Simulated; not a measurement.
# NbPd3 (I4/mmm): further runs

One crystal, NbPd3, is run at these levels: r2SCAN, PBEsol; tasks: single point, equation of state, band structure.

Program: an electronic-structure code. These are calculated values, not measurements. Logs are shortened: lines on timing, memory, paths and dates and some standing lists are left out, and cuts for length are marked.

## 1. The structure

It takes space group I4/mmm (No. 139, tetragonal). The conventional cell has a = 3.870 Å, b = 3.870 Å, c = 7.960 Å, α = 90.00°, β = 90.00°, γ = 90.00°. Pd (site symmetry 4/mmm) has 4 Nb at 2.74 Å and 8 Pd at 2.78 Å as nearest neighbours. Around Pd (site symmetry -4m2) lie 8 Pd at 2.74 to 2.78 Å and 4 Nb at 2.78 Å. Nb (site symmetry 4/mmm) is surrounded by 12 Pd at 2.74 to 2.78 Å.

## 2. Single point, r2SCAN, 14.01 Å³/atom (volume scaled by 0.94)

Contents of input.yaml:

```yaml
crystal:
  lattice:
    - [-1.8954991204, 1.8954991204, 3.8987527127]
    - [1.8954991204, -1.8954991204, 3.8987527127]
    - [1.8954991204, 1.8954991204, -3.8987527127]
  atoms:
    - { symbol: Pd, position: [0.5, 0.5, 0.0] }
    - { symbol: Pd, position: [0.25, 0.75, 0.5] }
    - { symbol: Pd, position: [0.75, 0.25, 0.5] }
    - { symbol: Nb, position: [0.0, 0.0, 0.0] }
hamiltonian:
  xc: r2scan
  pseudopotentials: { kind: paw }
kpoints:
  mp_grid: { grid: [10, 10, 10] }
scf:
  occupations: { method: fermi_dirac, width: 0.05 }
output:
  forces: true
  stress: true
  eigenvalues: true
```

Potentials or basis: built-in PAW.

On the command line:

```console
$ dft run input.yaml --threads 2 --pin off --max-ram 5632MiB --backend cpu --events-out ev --progress --plain --runs-dir out
```

Standard output:

```text
Warning: RAYON_NUM_THREADS=2 ignored (pool sized by the plan → 2); use --threads N
Engine: dft, aarch64-unknown-linux-gnu
Pseudopotentials: kind: paw
Pseudopotential: Pd, paw, valence charge 18, recommended cutoff 500 eV (meta_gga), Pd.paw
Pseudopotential: Nb, paw, valence charge 13, recommended cutoff 500 eV (meta_gga), Nb.paw
Functional definition: r2SCAN
  parameter k0 = 0.174
  parameter k1 = 0.065
  parameter a1 = 4.9479
  exchange = r2scan_x(k0 = k0, k1 = k1, a1 = a1)
  correlation = r2scan_c
Crystal: 4 atoms, lattice volume = 56.032 Å³
Basis set: ecut = 500 eV, 1403 PW (Γ), exchange–correlation on 144×144×144 points (64 copies of the dense FFT grid, shifted against one another)
Bands: 41, of which v1, the nominal top of the filled ones, is band 34 counted from 1 (33 counted from 0)
Symmetry: 16 space group operations
Space group: I4/mmm (ITA 139), of the structure as read, at distance tolerance 3.8e-5 Å
k-points: 102 of 1000
Non-local potential: Pd, projectors of the file, l = 0: 2, l = 1: 2, l = 2: 2, l = 3: 1
Non-local potential: Nb, projectors of the file, l = 0: 3, l = 1: 2, l = 2: 2, l = 3: 1
PAW form: soft (Blöchl's): semilocal exchange-correlation on the pseudo side does not see the compensation charge
PAW frozen core: Pd, regenerated for the run's functional (the file was generated under x = pbe(κ = 0.804, μ = 0.2195149727645171), c = pbe(β = 0.06672455060314922))
PAW frozen core: Nb, regenerated for the run's functional (the file was generated under x = pbe(κ = 0.804, μ = 0.2195149727645171), c = pbe(β = 0.06672455060314922))
PAW one-centre angular grid: Pd, 590 points (default); XC on 160 Gauss nodes
PAW one-centre angular grid: Nb, 590 points (default); XC on 160 Gauss nodes
Initial density: superposition of atomic densities (neutral atoms: chi_scale 0, normalization atom), corrected by the library's trained network
Initial wavefunctions: pseudopotential atomic-orbital guess
Functional: x = r2scan, c = r2scan; τ floored in thin density (d = 2e-4 eV/Å³)
SCF iter   1: F=—  HF=-25522.323169 eV  |F-HF|=—  |Δ(HF+E_count)|=         —  Δρ=2.12e-2  dr2=3.84e-1  dr2_τ=7.26e-2  ethr=1.77e-3  ⟨swp⟩=6.0  Hψ=15891  notcnv=0  defer=3
preconditioner: auto → Kerker (q_TF=auto, 2.811 Å⁻¹)  [metal: Δε(μ)=0.028 eV  Ē_g=7.861 eV  σ=0.050 eV  W_gap=0.14  n_scr=14 (ndim 8)  ℏωp=29.3 eV  f_vac=0.000  D(μ)=1.50/eV (n_scr^D=10)]
SCF iter   2: F=—  HF=-25522.308796 eV  |F-HF|=—  |Δ(HF+E_count)|=   1.44e-2  Δρ=8.53e-3  dr2=1.40e-2  dr2_τ=1.32e-2  ethr=5.74e-4  ⟨swp⟩=2.0  Hψ=5613  notcnv=0  defer=119
SCF iter   3: F=—  HF=-25522.309938 eV  |F-HF|=—  |Δ(HF+E_count)|=   1.14e-3  Δρ=4.11e-3  dr2=5.02e-3  dr2_τ=2.32e-4  ethr=2.08e-5  ⟨swp⟩=2.6  Hψ=7228  notcnv=0  defer=119
SCF iter   4: F=—  HF=-25522.309898 eV  |F-HF|=—  |Δ(HF+E_count)|=   4.05e-5  Δρ=8.43e-4  dr2=2.58e-4  dr2_τ=2.69e-5  ethr=7.49e-6  ⟨swp⟩=2.6  Hψ=6927  notcnv=0  defer=119
SCF iter   5: F=—  HF=-25522.309972 eV  |F-HF|=—  |Δ(HF+E_count)|=   7.48e-5  Δρ=4.44e-4  dr2=1.23e-4  dr2_τ=1.65e-5  ethr=3.86e-7  ⟨swp⟩=2.0  Hψ=6132  notcnv=0  defer=119
SCF iter   6: F=—  HF=-25522.309968 eV  |F-HF|=—  |Δ(HF+E_count)|=   4.73e-6  Δρ=1.38e-4  dr2=1.28e-5  dr2_τ=1.25e-6  ethr=1.84e-7  ⟨swp⟩=2.2  Hψ=5378  notcnv=0  defer=119
SCF iter   7: F=—  HF=-25522.309972 eV  |F-HF|=—  |Δ(HF+E_count)|=   4.40e-6  Δρ=4.79e-5  dr2=1.59e-6  dr2_τ=3.32e-7  ethr=1.91e-8  ⟨swp⟩=2.0  Hψ=5802  notcnv=0  defer=119
SCF iter   8: F=-25522.309972 eV  HF=-25522.309972 eV  |F-HF|=2.73e-8  |Δ(HF+E_count)|=   1.99e-7  Δρ=1.31e-5  dr2=9.79e-8  dr2_τ=1.56e-9  ethr=1.49e-10  ⟨swp⟩=7.8  Hψ=17764  notcnv=0
SCF 1 converged in 8 iterations: F = -25522.309972 eV  dr2 = 9.79e-8
SCF converged after 8 iterations
Free energy (F): -25522.309972 eV
Harris-Foulkes:  -25522.309972 eV  (|F-HF|=2.73e-8)
Internal energy: -25522.296956 eV  (E = F + TS)
E sigma→0 (E₀):  -25522.303464 eV
Entropy (-TS):   -0.013017 eV (-3.254 meV/atom)
Fermi energy:    22.645317 eV
--- Per-component energies (eV) ---
  E_band       = -401.117678
  E_kinetic    = 1950.686163
  E_local      = -5736.826973  (includes V_loc(G=0)·N_el)
  E_nonlocal   = 765.970482
  E_hartree    = 2323.232628
  E_xc         = -657.243876
  E_vxc        = -945.215252  (∫ρ·V_xc dr)
  E_paw        = -14404.861609  (= ΣΔE_a)
  E_vpaw       = -1149.537041  (= ΣTr[D̂ρ^β])
  E_aug_tail   = 0.000342  (compensation charges beyond the density's cutoff)
  E_vtau       = 67.331448  (kinetic-family band-sum trace: ∫τ·v_τ [+ j·A + Jᵃ·Aᵃ] dr)
  E_ewald      = -9761.705422
  E_core_change = -1.548690  (= ΣΔE_core)
  E_smearing   = -0.013017  (= −TS)
  E_closure    = -0.000000  (closes the sum)
  Σ components = -25522.309972   (vs F -25522.309972, Δ=0.00e0)
--- Forces (eV/Å), atoms counted from 1 ---
  atom   1  Pd     0.00000000     0.00000000     0.00000000
  atom   2  Pd    -0.00000000     0.00000000     0.00000000
  atom   3  Pd    -0.00000000     0.00000000     0.00000000
  atom   4  Nb    -0.00000000     0.00000000    -0.00000000
  max |Σ_I F_I| component: 2.78e-17 eV/Å
--- Stress (GPa, compression-positive) ---
       23.140691       0.000000      -0.000000
        0.000000      23.140691       0.000000
        0.000000      -0.000000      22.950378
  P = ⅓ Tr σ = 23.0773 GPa (230.773 kbar)
--- Band table (eV; the first three rows and the last of 102) ---
  k-point 0: bands = ["-64.9363", "-64.8665", "-64.8417", "-34.9630", "-29.9676", "-29.9093", "-29.9093", "-29.8684", "-29.8684", "-29.8188", "-29.6178", "-29.6178", "-29.5287", "-10.3041", "-10.3041", "-10.2896", "14.1571", "15.6403", "16.0146", "16.8117", "16.8230", "17.9459", "17.9459", "18.2142", "18.2142", "18.6214", "19.3579", "19.3579", "19.9355", "20.1804", "20.8632", "22.2053", "23.3953", "23.8879", "24.1253", "24.1253", "25.4119", "25.9875", "32.0410", "32.0410", "32.6097"]
  k-point 1: bands = ["-64.9329", "-64.8692", "-64.8424", "-34.9638", "-29.9650", "-29.9103", "-29.8951", "-29.8808", "-29.8681", "-29.7949", "-29.6461", "-29.6162", "-29.5306", "-10.3173", "-10.3077", "-10.2899", "14.4466", "15.8207", "16.2152", "16.9796", "16.9899", "17.7549", "17.9998", "18.1269", "18.2727", "18.7500", "19.2832", "19.3103", "19.9912", "20.1883", "20.7269", "21.9275", "22.8268", "23.4211", "23.6015", "24.0984", "25.3264", "26.9829", "31.4690", "31.5149", "31.6624"]
  k-point 2: bands = ["-64.9235", "-64.8761", "-64.8446", "-34.9650", "-29.9664", "-29.9356", "-29.9032", "-29.8704", "-29.8059", "-29.7608", "-29.7187", "-29.6125", "-29.5367", "-10.3440", "-10.3171", "-10.2906", "15.2334", "16.2057", "16.8562", "17.2761", "17.4020", "17.4128", "17.4580", "18.2369", "18.6656", "19.0249", "19.3444", "19.3758", "19.6590", "20.1378", "20.3882", "21.5204", "21.5971", "22.9724", "23.2457", "23.9793", "24.4596", "28.7746", "29.8692", "29.8814", "31.3746"]
  k-point 101: bands = ["-64.9228", "-64.8666", "-64.8553", "-34.9717", "-29.9864", "-29.9864", "-29.8698", "-29.8148", "-29.7752", "-29.7752", "-29.6336", "-29.6336", "-29.6169", "-10.3152", "-10.2973", "-10.2973", "15.4418", "15.7364", "16.0036", "16.0036", "16.3929", "16.4994", "17.0043", "17.3866", "19.4702", "19.9291", "19.9291", "20.2948", "20.8929", "20.8929", "21.0030", "21.3570", "22.2033", "24.4251", "24.8521", "24.9892", "24.9892", "25.8425", "26.0116", "26.0116", "34.3466"]
```

It took 18 s on 2 threads of Arm Neoverse V1, shared host; peak memory 0.69 GiB.

What came out:

| Item | Value |
| --- | --- |
| Free energy | -25522.3100 eV |
| Pressure | 23.1 GPa |
| Band gap on the k mesh | none (metal or under the smearing width) |

Caveat: the PAW data sets come from PBE, with cores solved anew for the run's functional, which leaves a small shift of forces and pressure.

## 3. Single point, r2SCAN, 14.31 Å³/atom (volume scaled by 0.96)

input.yaml: that of step 2 with these lines changed.

```diff
@@ -2,5 +2,5 @@
   lattice:
-    - [-1.8954991204, 1.8954991204, 3.8987527127]
-    - [1.8954991204, -1.8954991204, 3.8987527127]
-    - [1.8954991204, 1.8954991204, -3.8987527127]
+    - [-1.9088481455, 1.9088481455, 3.9262096223]
+    - [1.9088481455, -1.9088481455, 3.9262096223]
+    - [1.9088481455, 1.9088481455, -3.9262096223]
   atoms:
```

Potentials or basis: built-in PAW.

On the command line:

```console
$ dft run input.yaml --threads 2 --pin off --max-ram 5632MiB --backend cpu --events-out ev --progress --plain --runs-dir out
```

It took 20 s on 2 threads of Arm Neoverse V1, shared host; peak memory 0.69 GiB.

Results (log left out):

| Property | Result |
| --- | --- |
| Free energy | -25522.4569 eV |
| Pressure | 16.5 GPa |
| Band gap on the k mesh | none (metal or under the smearing width) |

Caveat: the PAW data sets come from PBE, with cores solved anew for the run's functional, which leaves a small shift of forces and pressure.

## 4. Single point, r2SCAN, 14.60 Å³/atom (volume scaled by 0.98)

input.yaml: that of step 3 with these lines changed.

```diff
@@ -2,5 +2,5 @@
   lattice:
-    - [-1.9088481455, 1.9088481455, 3.9262096223]
-    - [1.9088481455, -1.9088481455, 3.9262096223]
-    - [1.9088481455, 1.9088481455, -3.9262096223]
+    - [-1.9220130315, 1.9220130315, 3.9532877857]
+    - [1.9220130315, -1.9220130315, 3.9532877857]
+    - [1.9220130315, 1.9220130315, -3.9532877857]
   atoms:
```

On the command line:

```console
$ dft run input.yaml --threads 2 --pin off --max-ram 5632MiB --backend cpu --events-out ev --progress --plain --runs-dir out
```

Wall time 19 s (2 threads of Arm Neoverse V1, shared host); peak memory 0.69 GiB.

Results (log left out):

| Quantity | Value |
| --- | --- |
| Free energy | -25522.5579 eV |
| Pressure | 10.7 GPa |
| Band gap on the k mesh | none (metal or under the smearing width) |

Caveat: the PAW data sets come from PBE, with cores solved anew for the run's functional, which leaves a small shift of forces and pressure.

## 5. Single point, r2SCAN, 14.90 Å³/atom

input.yaml: that of step 4 with these lines changed.

```diff
@@ -2,5 +2,5 @@
   lattice:
-    - [-1.9220130315, 1.9220130315, 3.9532877857]
-    - [1.9220130315, -1.9220130315, 3.9532877857]
-    - [1.9220130315, 1.9220130315, -3.9532877857]
+    - [-1.935, 1.935, 3.98]
+    - [1.935, -1.935, 3.98]
+    - [1.935, 1.935, -3.98]
   atoms:
@@ -21 +21,5 @@
   eigenvalues: true
+  write_density: true
+  write_potential: true
+  elf: true
+  volumetric_format: npy
```

On the command line:

```console
$ dft run input.yaml --threads 2 --pin off --max-ram 5632MiB --backend cpu --events-out ev --progress --plain --runs-dir out
```

Run time: 25 s. Hardware: 2 threads of Arm Neoverse V1, shared host; peak memory 0.7 GiB.

It converged, with:

| Item | Value |
| --- | --- |
| Free energy | -25522.6181 eV |
| Pressure | 5.5 GPa |
| Band gap on the k mesh | none (metal or under the smearing width) |

Caveat: the PAW data sets come from PBE, with cores solved anew for the run's functional, which leaves a small shift of forces and pressure.

## 6. Single point, r2SCAN, 15.20 Å³/atom (volume scaled by 1.02)

input.yaml: that of step 5 with these lines changed.

```diff
@@ -2,5 +2,5 @@
   lattice:
-    - [-1.935, 1.935, 3.98]
-    - [1.935, -1.935, 3.98]
-    - [1.935, 1.935, -3.98]
+    - [-1.947814943, 1.947814943, 4.006358384]
+    - [1.947814943, -1.947814943, 4.006358384]
+    - [1.947814943, 1.947814943, -4.006358384]
   atoms:
@@ -21,5 +21 @@
   eigenvalues: true
-  write_density: true
-  write_potential: true
-  elf: true
-  volumetric_format: npy
```

Potentials or basis: built-in PAW.

On the command line:

```console
$ dft run input.yaml --threads 2 --pin off --max-ram 5632MiB --backend cpu --events-out ev --progress --plain --runs-dir out
```

Wall time 16 s (2 threads of Arm Neoverse V1, shared host); peak memory 0.7 GiB.

Results (log left out):

| Property | Result |
| --- | --- |
| Free energy | -25522.6419 eV |
| Pressure | 0.9 GPa |
| Band gap on the k mesh | none (metal or under the smearing width) |

Caveat: the PAW data sets come from PBE, with cores solved anew for the run's functional, which leaves a small shift of forces and pressure.

## 7. Single point, r2SCAN, 15.50 Å³/atom (volume scaled by 1.04)

input.yaml: that of step 6 with these lines changed.

```diff
@@ -2,5 +2,5 @@
   lattice:
-    - [-1.947814943, 1.947814943, 4.006358384]
-    - [1.947814943, -1.947814943, 4.006358384]
-    - [1.947814943, 1.947814943, -4.006358384]
+    - [-1.9604634464, 1.9604634464, 4.0323744272]
+    - [1.9604634464, -1.9604634464, 4.0323744272]
+    - [1.9604634464, 1.9604634464, -4.0323744272]
   atoms:
```

On the command line:

```console
$ dft run input.yaml --threads 2 --pin off --max-ram 5632MiB --backend cpu --events-out ev --progress --plain --runs-dir out
```

Wall time 17 s (2 threads of Arm Neoverse V1, shared host); peak memory 0.7 GiB.

It converged, with:

```yaml
Free_energy: -25522.6334 eV
Pressure: -3.2 GPa
Band_gap_on_the_k_mesh: none (metal or under the smearing width)
```

Caveat: the PAW data sets come from PBE, with cores solved anew for the run's functional, which leaves a small shift of forces and pressure.

## 8. Single point, r2SCAN, 15.80 Å³/atom (volume scaled by 1.06)

input.yaml: that of step 7 with these lines changed.

```diff
@@ -2,5 +2,5 @@
   lattice:
-    - [-1.9604634464, 1.9604634464, 4.0323744272]
-    - [1.9604634464, -1.9604634464, 4.0323744272]
-    - [1.9604634464, 1.9604634464, -4.0323744272]
+    - [-1.9729508114, 1.9729508114, 4.0580590332]
+    - [1.9729508114, -1.9729508114, 4.0580590332]
+    - [1.9729508114, 1.9729508114, -4.0580590332]
   atoms:
@@ -21 +21,5 @@
   eigenvalues: true
+  write_density: true
+  write_potential: true
+  elf: true
+  volumetric_format: npy
```

On the command line:

```console
$ dft run input.yaml --threads 2 --pin off --max-ram 5632MiB --backend cpu --events-out ev --progress --plain --runs-dir out
```

Run time: 23 s. Hardware: 2 threads of Arm Neoverse V1, shared host; peak memory 0.7 GiB.

The run converged. Its results:

```
Free energy            : -25522.5962 eV
Pressure               : -6.8 GPa
Band gap on the k mesh : none (metal or under the smearing width)
```

Caveat: the PAW data sets come from PBE, with cores solved anew for the run's functional, which leaves a small shift of forces and pressure.

## 9. Equation of state, r2SCAN

Potentials or basis: built-in PAW.

No new run: the results of the series are fitted here.

What came out:

| Item | Value |
| --- | --- |
| Equilibrium volume | 15.27 Å³/atom |
| Bulk modulus at fixed shape and positions | 217 GPa |
| Pressure derivative of the bulk modulus | 5.0 |

Energy against volume, from the lowest point:
```csv
volume (Å³/atom),energy (meV/atom)
14.008,82.98
14.306,46.25
14.604,21.00
14.902,5.95
15.200,0.00
15.498,2.13
15.796,11.43
```

Caveat: the cell was scaled at fixed shape and fractional positions, which overstates the stiffness of a crystal with free parameters, most of all of layers and chains; the PAW data sets were made with another functional, which shifts forces and pressure a little.

[end of part 1 of 2]
